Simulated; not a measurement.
**Where the states of Ni3Sn lie**

```
Ni Sn
1.0
     3.73490    0.00000    0.00000
     0.00000    3.73490    0.00000
     0.00000    0.00000    3.73490
Ni Sn
3 1
Direct
  0.00000 0.50000 0.50000
  0.50000 0.00000 0.50000
  0.50000 0.50000 0.00000
  0.00000 0.00000 0.00000
```

The cell is COD entry 9014799, as deposited and not checked against the literature; nothing was relaxed.

No spin–orbit coupling, which matters for the heavy atoms here.

These are results of an electronic-structure code, DFT, PBE, all-electron LAPW, scalar-relativistic, not measurements.

Numerical set-up: a Γ-centred 11×11×11 k mesh, Fermi–Dirac smearing of 0.03 eV, basis error target 0.5 meV/atom, spin-polarised from start moments Ni1 1.5, Ni2 1.5, Ni3 1.5 μB (the moments died away, and the run ended non-magnetic).

States per eV and cell, averaged over 0.4 eV, from -9.8 to 5.6 eV, with energies (bin centres) from the Fermi level; empty bins are left out. The partial columns, the largest 3 alone, are projections on Löwdin-orthogonalised atomic shells (those that the program's projection atoms carry: the occupied ones and, for some elements, an empty d or f shell; other empty shells have no column), summed over atoms of an element. Weights on diffuse s and p shells depend on that basis and aren't pure angular character.

```tsv
E (eV)	total	Ni 3d	Sn 5p	Ni 4s
-9.7	0.56	0.01	0.05	0.21
-9.3	0.81	0.03	0.07	0.26
-8.9	0.81	0.04	0.08	0.20
-8.5	0.75	0.05	0.07	0.13
-8.1	0.71	0.08	0.06	0.06
-7.7	0.41	0.08	0.03	0.01
-7.3	0.05	0.02	0.00	0.00
-6.9	0.09	0.01	0.04	0.03
-6.5	0.36	0.03	0.17	0.14
-6.1	0.60	0.06	0.29	0.21
-5.7	0.95	0.13	0.46	0.29
-5.3	1.40	0.26	0.65	0.37
-4.9	1.46	0.36	0.64	0.32
-4.5	1.55	0.50	0.66	0.27
-4.1	1.61	0.68	0.59	0.22
-3.7	1.39	0.75	0.43	0.14
-3.3	4.02	2.54	1.20	0.20
-2.9	6.36	4.80	0.67	0.73
-2.5	6.97	6.35	0.21	0.26
-2.1	7.23	6.67	0.12	0.19
-1.7	10.47	9.74	0.28	0.12
-1.3	6.48	6.21	0.09	0.05
-0.9	15.86	15.27	0.14	0.24
-0.5	9.23	8.34	0.18	0.22
-0.1	4.25	4.05	0.06	0.03
0.3	1.04	0.80	0.19	0.03
0.7	2.89	1.97	0.63	0.16
1.1	1.65	0.89	0.48	0.14
1.5	1.40	0.63	0.46	0.13
1.9	1.17	0.45	0.40	0.12
2.3	1.11	0.38	0.39	0.13
2.7	1.04	0.31	0.38	0.14
3.1	0.84	0.22	0.30	0.14
3.5	0.89	0.21	0.28	0.24
3.9	1.18	0.24	0.28	0.44
4.3	1.12	0.19	0.23	0.45
4.7	1.03	0.14	0.17	0.42
5.1	1.24	0.14	0.16	0.48
5.5	1.40	0.13	0.15	0.51
```

(1) Which of the resolved shells contributes most within 0.3 eV of the Fermi level?

(2) Where is the centre of the filled Ni 3d states between -14 eV and the top of the filled states?

Answers

(1) Ni 3d, with 94 % of all states there; Sn 5p follows with 3 %.

(2) -1.68 eV from the Fermi level.

Time and hardware: the run behind this (4 atoms in its input) took 3.3 min of wall time on one thread (processor not recorded). The program was a development build.
